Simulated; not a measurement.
AgPt3: do energies and stresses tell the same story?

Computed with DFT PBE, scalar-relativistic, plane waves, PAW.

Plane waves to 420 eV, a k mesh through Γ of 10×10×10 on the computed 4-atom cell and Gaussian smearing (0.10 eV); no spin polarisation.

Relaxed cell: Pm-3m, a = 4.000 Å, b = 4.000 Å, c = 4.000 Å, α = 90.00°, β = 90.00°, γ = 90.00°, 4 atoms in the primitive cell. Whether it is the stable form of this composition wasn't checked.

Energies at zero smearing and pressures from the stress tensor, at volumes with shape and atoms relaxed:
```tsv
V (Å³/atom)	E − E(first) (meV/atom)	P (GPa)
14.075	0.00	36.74
14.555	-91.36	24.72
15.035	-150.03	14.83
15.515	-181.81	6.69
15.995	-191.45	0.00
16.474	-182.88	-5.48
16.954	-159.42	-9.98
17.594	-109.46	-14.74
```

Task: Check P = −dE/dV between neighbouring volumes, and get the bulk modulus from the pressures alone.

Result: With 1 eV/Å³ = 160.2 GPa:
| middle V (Å³/atom) | −ΔE/ΔV (GPa) | mean P (GPa) |
| --- | --- | --- |
| 14.315 | 30.506 | 30.728 |
| 14.795 | 19.590 | 19.774 |
| 15.275 | 10.611 | 10.761 |
| 15.755 | 3.218 | 3.346 |
| 16.235 | -2.859 | -2.740 |
| 16.714 | -7.836 | -7.730 |
| 17.274 | -12.511 | -12.358 |

The two differ by 0.22 GPa at most. The mean of two end pressures misses the average over a step by about ΔV² P″/12, up to 0.19 GPa here; with that taken off 0.04 GPa remains. The stress is the derivative of the free energy, not of the energy at zero smearing, and with free energies 0.01 GPa remains. Around V = 15.995 Å³/atom, the two neighbours give B = −V ΔP/ΔV = 15.995 × 12.17 / 0.960 = 202.9 GPa, against B0 = 201.9 GPa from the Birch–Murnaghan fit of the energies.

Spin–orbit coupling is left out, which can shift energies with elements as heavy as these.

Cost: 9 runs of about 2.3 core-minutes in all, on Arm Neoverse V1 (shared hosts).